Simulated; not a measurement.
The system is Ta2O5.

```xyz
7
Lattice="3.8414 0.0000 0.0000 0.0000 3.8627 0.0000 -1.8189 0.0000 6.5290" Properties=species:S:1:pos:R:3 pbc="T T T"
Ta    0.9667    0.0000    1.3625
Ta    1.0558    0.0000    5.1665
O     1.0112    0.0000    3.2645
O     2.8771    0.0000    0.8447
O    -0.8547    0.0000    5.6843
O     0.9311    1.9314    1.3167
O     1.0914    1.9314    5.2123
```

The cell comes from a database or a generator and needn't be the stable form of this composition.

* Program: an electronic-structure code
* Task: relaxation of cell and atoms
* Functional: RPBE
* Potentials or basis: built-in PAW
* Cutoff: 420 eV (not typed: the program's choice for these potentials)
* k mesh: 5 × 5 × 3
* Occupations: fermi-dirac, width 0.05 eV
* Spin: no spin polarisation

At the start: volume 13.84 Å³/atom.

Task: Where does the relaxation end?

Result: It ends after 10 steps and the volume is 14.34 Å³/atom (+3.6 %); space group Cmmm (No. 65, to 0.05 Å).

The path:
```
step  energy change (eV)  largest force (eV/Å)  volume (Å³)
   1              0.0000                0.1127        96.88
   2             -0.0663                0.0416       100.65
   3             -0.0691                0.0161       100.25
   4             -0.0692                0.0476       100.24
   5             -0.0694                0.0050       100.22
   6             -0.0834                0.0049       100.22
   7             -0.0833                0.0011       100.35
   8             -0.0837                0.0013       100.35
   9             -0.0838                0.0018       100.36
  10             -0.0839                0.0018       100.36
```

Final structure:
```yaml
crystal:
  lattice:
    - [3.88562, 0.00000, -0.02530]
    - [0.00000, 3.90382, 0.00000]
    - [-1.88288, 0.00000, 6.62829]
  atoms:
    - { symbol: Ta, position: [0.35456, 0.00000, 0.20967] }
    - { symbol: Ta, position: [0.64544, 0.00000, 0.79033] }
    - { symbol: O, position: [0.50000, 0.00000, 0.50000] }
    - { symbol: O, position: [0.81447, 0.00000, 0.13038] }
    - { symbol: O, position: [0.18553, 0.00000, 0.86962] }
    - { symbol: O, position: [0.35009, 0.50000, 0.20457] }
    - { symbol: O, position: [0.64991, 0.50000, 0.79543] }
```

Caveat: the plane-wave basis is chosen anew once the cell has moved, so the energies of steps on either side of that aren't comparable; the pressure holds a Pulay correction of +0.5 GPa for the finite cutoff; the PAW data sets come from PBE, with cores solved anew for the run's functional, which leaves a small shift of forces and pressure.

Time and hardware: a run of the RPBE cell relaxation behind this (7 atoms in its input) needed 16 s of wall time on 4 threads of Arm Neoverse V2, with a peak memory of 0.43 GiB. Command: `dft run input.yaml --threads 4 --pin off --max-ram 11264MiB --backend cpu --events-out ev --progress --plain --runs-dir out`. The host was shared with other jobs. The program was a development build.
